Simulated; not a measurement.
## Structure relaxation of Sc5Re24

Theory: DFT PBE, scalar-relativistic, plane waves, PAW.

The start is a database structure of Sc5Re24, space group I-43m (No. 217).

Input of the last, converged step (default PAW datasets):

```yaml
crystal:
  lattice:
    - [-4.8578372024, 4.8578372024, 4.8578372024]
    - [4.8578372024, -4.8578372024, 4.8578372024]
    - [4.8578372024, 4.8578372024, -4.8578372024]
  atoms:
    - { symbol: Sc, position: [0.3670992, 0.3670992, 0.3670992] }
    - { symbol: Sc, position: [0.0, 0.6329008, 0.0] }
    - { symbol: Sc, position: [0.6329008, 0.0, 0.0] }
    - { symbol: Sc, position: [0.0, 0.0, 0.6329008] }
    - { symbol: Sc, position: [0.0, 0.0, 0.0] }
    - { symbol: Re, position: [0.0, 0.39704563, 0.67683887] }
    - { symbol: Re, position: [0.27979324, 0.60295437, 0.60295437] }
    - { symbol: Re, position: [0.72020676, 0.32316113, 0.32316113] }
    - { symbol: Re, position: [0.32316113, 0.72020676, 0.32316113] }
    - { symbol: Re, position: [0.67683887, 0.0, 0.39704563] }
    - { symbol: Re, position: [0.0, 0.67683887, 0.39704563] }
    - { symbol: Re, position: [0.60295437, 0.60295437, 0.27979324] }
    - { symbol: Re, position: [0.80778838, 0.80778838, 0.18539871] }
    - { symbol: Re, position: [0.37761033, 0.19221162, 0.0] }
    - { symbol: Re, position: [0.19221162, 0.37761033, 0.0] }
    - { symbol: Re, position: [0.62238967, 0.81460129, 0.62238967] }
    - { symbol: Re, position: [0.37761033, 0.0, 0.19221162] }
    - { symbol: Re, position: [0.0, 0.37761033, 0.19221162] }
    - { symbol: Re, position: [0.81460129, 0.62238967, 0.62238967] }
    - { symbol: Re, position: [0.18539871, 0.80778838, 0.80778838] }
    - { symbol: Re, position: [0.80778838, 0.18539871, 0.80778838] }
    - { symbol: Re, position: [0.19221162, 0.0, 0.37761033] }
    - { symbol: Re, position: [0.0, 0.19221162, 0.37761033] }
    - { symbol: Re, position: [0.62238967, 0.62238967, 0.81460129] }
    - { symbol: Re, position: [0.39704563, 0.0, 0.67683887] }
    - { symbol: Re, position: [0.60295437, 0.27979324, 0.60295437] }
    - { symbol: Re, position: [0.67683887, 0.39704563, 0.0] }
    - { symbol: Re, position: [0.39704563, 0.67683887, 0.0] }
    - { symbol: Re, position: [0.32316113, 0.32316113, 0.72020676] }
basis:
  ecutwfc: 420
kpoints:
  mp_grid: { grid: [6, 6, 6] }
hamiltonian:
  xc: pbe
scf:
  occupations: { method: gaussian, width: 0.1 }
output:
  forces: true
  stress: true
  eigenvalues: true
relax:
  adjacent_minimum: "off"
  f_tol: 0.01
  max_steps: 80
  cell: { stress_tol: 0.05 }
```

Launched as:

```bash
dft run input.yaml --threads 4 --pin off --max-ram 10240MiB --backend cpu --events-out ev --progress --plain --runs-dir out
```

It took 6.9 min on 4 threads of Arm Neoverse V2, with other jobs on the host, peak memory 3.1 GiB.

The program printed at the end:

```
SCF converged after 8 iterations
Free energy (F): -271519.314111 eV
Harris-Foulkes:  -271519.314111 eV  (|F-HF|=5.82e-11)
Internal energy: -271519.238144 eV  (E = F + TS)
E sigma→0 (E₀):  -271519.276127 eV
Entropy (-TS):   -0.075966 eV (-2.620 meV/atom)
Fermi energy:    20.918859 eV
--- Per-component energies (eV) ---
  E_band       = -3071.096863
  E_kinetic    = 14270.225270
  E_local      = -24477.928862  (includes V_loc(G=0)·N_el)
  E_nonlocal   = 1575.585276
  E_hartree    = 8761.237367
  E_xc         = -10214.174037
  E_vxc        = -7939.741357  (∫ρ·V_xc dr)
  E_paw        = -212591.646087  (= ΣΔE_a)
  E_vpaw       = -4021.710241  (= ΣTr[D̂ρ^β])
  E_aug_tail   = -0.001685  (compensation charges beyond the density's cutoff)
  E_ewald      = -48842.535388
  E_smearing   = -0.075966  (= −TS)
  E_closure    =  0.000000  (closes the sum)
  Σ components = -271519.314111   (vs F -271519.314111, Δ=0.00e0)
--- Forces (eV/Å), atoms counted from 1 ---
  atom   1  Sc    -0.00180904    -0.00180904    -0.00180904
  atom   2  Sc     0.00180904    -0.00180904     0.00180904
  atom   3  Sc    -0.00180904     0.00180904     0.00180904
  atom   4  Sc     0.00180904     0.00180904    -0.00180904
  atom   5  Sc     0.00000000     0.00000000     0.00000000
  atom   6  Re     0.00487625     0.00226265    -0.00226265
  atom   7  Re    -0.00487625     0.00226265     0.00226265
  atom   8  Re    -0.00487625    -0.00226265    -0.00226265
  atom   9  Re    -0.00226265    -0.00487625    -0.00226265
  atom  10  Re    -0.00226265     0.00487625     0.00226265
  atom  11  Re     0.00487625    -0.00226265     0.00226265
  atom  12  Re     0.00226265     0.00226265    -0.00487625
  atom  13  Re     0.00063981     0.00063981     0.00432459
  atom  14  Re    -0.00063981     0.00063981    -0.00432459
  atom  15  Re     0.00063981    -0.00063981    -0.00432459
  atom  16  Re    -0.00063981     0.00432459    -0.00063981
  atom  17  Re    -0.00063981    -0.00432459     0.00063981
  atom  18  Re    -0.00432459    -0.00063981     0.00063981
  atom  19  Re     0.00432459    -0.00063981    -0.00063981
  atom  20  Re     0.00432459     0.00063981     0.00063981
  atom  21  Re     0.00063981     0.00432459     0.00063981
  atom  22  Re     0.00063981    -0.00432459    -0.00063981
  atom  23  Re    -0.00432459     0.00063981    -0.00063981
  atom  24  Re    -0.00063981    -0.00063981     0.00432459
  atom  25  Re     0.00226265     0.00487625    -0.00226265
  atom  26  Re     0.00226265    -0.00487625     0.00226265
  atom  27  Re    -0.00226265     0.00226265     0.00487625
  atom  28  Re     0.00226265    -0.00226265     0.00487625
  atom  29  Re    -0.00226265    -0.00226265    -0.00487625
  max |Σ_I F_I| component: 4.29e-17 eV/Å
--- Stress (GPa, compression-positive) ---
       -0.010789       0.000000       0.000000
        0.000000      -0.010789       0.000000
        0.000000       0.000000      -0.010789
  P = ⅓ Tr σ = -0.0108 GPa (-0.108 kbar)
--- Relaxed structure (4 steps of the walk, 3 accepted, 1 SCFs on fresh bases) ---
  F+E_penalty+E_count = -271519.31411061 eV   max|allowed force component| = 4.876e-3 eV/Å   (the final SCF, on the basis selected at the relaxed cell)
  cell:  # Å, volume = 462.0271 Å³
    - [-4.870077, 4.870077, 4.870077]
    - [4.870077, -4.870077, 4.870077]
    - [4.870077, 4.870077, -4.870077]
  atoms:
    - { symbol: Sc, position: [0.366657, 0.366657, 0.366657] }
    - { symbol: Sc, position: [0.0, 0.633343, 0.0] }
    - { symbol: Sc, position: [0.633343, 0.0, 0.0] }
    - { symbol: Sc, position: [0.0, 0.0, 0.633343] }
    - { symbol: Sc, position: [0.000000, 0.000000, 0.000000] }
    - { symbol: Re, position: [0.0, 0.397689, 0.677287] }
    - { symbol: Re, position: [0.279598, 0.602311, 0.602311] }
    - { symbol: Re, position: [0.720402, 0.322713, 0.322713] }
    - { symbol: Re, position: [0.322713, 0.720402, 0.322713] }
    - { symbol: Re, position: [0.677287, 0.0, 0.397689] }
    - { symbol: Re, position: [0.0, 0.677287, 0.397689] }
    - { symbol: Re, position: [0.602311, 0.602311, 0.279598] }
    - { symbol: Re, position: [0.807628, 0.807628, 0.185451] }
    - { symbol: Re, position: [0.377824, 0.192372, 0.0] }
    - { symbol: Re, position: [0.192372, 0.377824, 0.0] }
    - { symbol: Re, position: [0.622176, 0.814549, 0.622176] }
    - { symbol: Re, position: [0.377824, 0.0, 0.192372] }
    - { symbol: Re, position: [0.0, 0.377824, 0.192372] }
    - { symbol: Re, position: [0.814549, 0.622176, 0.622176] }
    - { symbol: Re, position: [0.185451, 0.807628, 0.807628] }
    - { symbol: Re, position: [0.807628, 0.185451, 0.807628] }
    - { symbol: Re, position: [0.192372, 0.0, 0.377824] }
    - { symbol: Re, position: [0.0, 0.192372, 0.377824] }
    - { symbol: Re, position: [0.622176, 0.622176, 0.814549] }
    - { symbol: Re, position: [0.397689, 0.0, 0.677287] }
    - { symbol: Re, position: [0.602311, 0.279598, 0.602311] }
    - { symbol: Re, position: [0.677287, 0.397689, 0.0] }
    - { symbol: Re, position: [0.397689, 0.677287, 0.0] }
    - { symbol: Re, position: [0.322713, 0.322713, 0.720402] }
```

Absolute energies hang on the potentials; compare differences alone.

The result has space group I-43m (No. 217). Sc on Wyckoff site c (4 atoms of the primitive cell) has 3 Re at 2.78 Å, 12 Re at 3.00–3.25 Å and 1 Sc at 3.09 Å; Sc on Wyckoff site a (1 atom of the primitive cell) has 12 Re at 3.06 Å and 4 Sc at 3.09 Å; Re on Wyckoff site g (12 atoms of the primitive cell) is coordinated by 1 Re at 2.54 Å, 10 Re at 2.76–2.93 Å, 1 Sc at 2.78 Å and 1 Sc at 3.25 Å; around Re on Wyckoff site g (12 atoms of the primitive cell) lie 8 Re at 2.54–2.89 Å and 4 Sc at 3.00–3.10 Å.

Against the elements it lies at -0.22 eV/atom. Formation energies are uncorrected and refer to the elements' standard structures at the same level.

For metals, differences of a few meV/atom aren't resolved. Spin–orbit coupling is left out.

Symmetry constrained the relaxation, so the result can be a saddle point.